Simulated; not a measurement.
## Rb₂Te: competing structures

These are results of DFT PBE, scalar-relativistic, plane waves, PAW, not measurements. Settings: cutoff 420 eV, Γ-centred meshes no coarser than 0.19 Å⁻¹ for metals and 0.3 Å⁻¹ for insulators (2π included), Gaussian smearing.

These are static lattice energies at zero pressure. The comparison covers the computed candidates alone. Spin–orbit coupling is left out. No run is spin-polarised.

| # | started from | space group | atoms | V (Å³/atom) | ΔE (meV/atom) | gap on mesh (eV) |
| --- | --- | --- | --- | --- | --- | --- |
| 1 | database cell | Fm-3m (No. 225) | 3 | 53.0 | 0 | 1.89 |
| 2 | database cell | Pnma (No. 62) | 12 | 47.9 | 19 | 1.70 |
| 3 | a random cell | P4_2/mmc (No. 131) | 6 | 53.6 | 287 | 1.00 |

The lowest structure: Space group Fm-3m (No. 225), cubic, a = 8.602 Å. Rb is coordinated by 4 Te at 3.72 Å and 6 Rb at 4.30 Å; around Te lie 8 Rb at 3.72 Å. Its energy against the elements is -1.009 eV/atom. Formation energies are uncorrected and refer to the lowest elemental structures computed at the same level.

```cif
data_structure
_symmetry_space_group_name_H-M 'Fm-3m'
_symmetry_Int_Tables_number 225
_cell_length_a 8.6016
_cell_length_b 8.6016
_cell_length_c 8.6016
_cell_angle_alpha 90.000
_cell_angle_beta 90.000
_cell_angle_gamma 90.000
_cell_volume 636.42
loop_
_atom_site_label
_atom_site_type_symbol
_atom_site_symmetry_multiplicity
_atom_site_Wyckoff_symbol
_atom_site_fract_x
_atom_site_fract_y
_atom_site_fract_z
_atom_site_occupancy
Rb1 Rb 8 c 0.25000 0.75000 0.75000 1
Te1 Te 4 a 0.00000 0.00000 0.00000 1
```

The second: Space group Pnma (No. 62), orthorhombic, a = 9.213 Å, b = 5.620 Å, c = 11.096 Å. Around Rb on Wyckoff site c (4 atoms of the primitive cell) lie 3 Te at 3.78–3.84 Å, 2 Te at 4.22 Å and 10 Rb at 4.27–4.93 Å; Rb on Wyckoff site c (4 atoms of the primitive cell) is coordinated by 4 Te at 3.60–3.69 Å and 8 Rb at 4.21–4.58 Å; Te has 7 Rb at 3.60–3.84 Å and 2 Rb at 4.22 Å.

At what pressure would number 2, the only denser structure, take over if both were incompressible?

ΔE/ΔV is 19 meV/atom over 53.04 − 47.88 Å³/atom, about 0.59 GPa. This crude estimate ignores compression.

Cost: 3 runs of about 4.8 core-minutes in all, on Intel Xeon Platinum 8488C (Sapphire Rapids), Arm Neoverse V1, Intel Xeon Platinum 8259CL (Skylake/Cascade Lake) (shared hosts).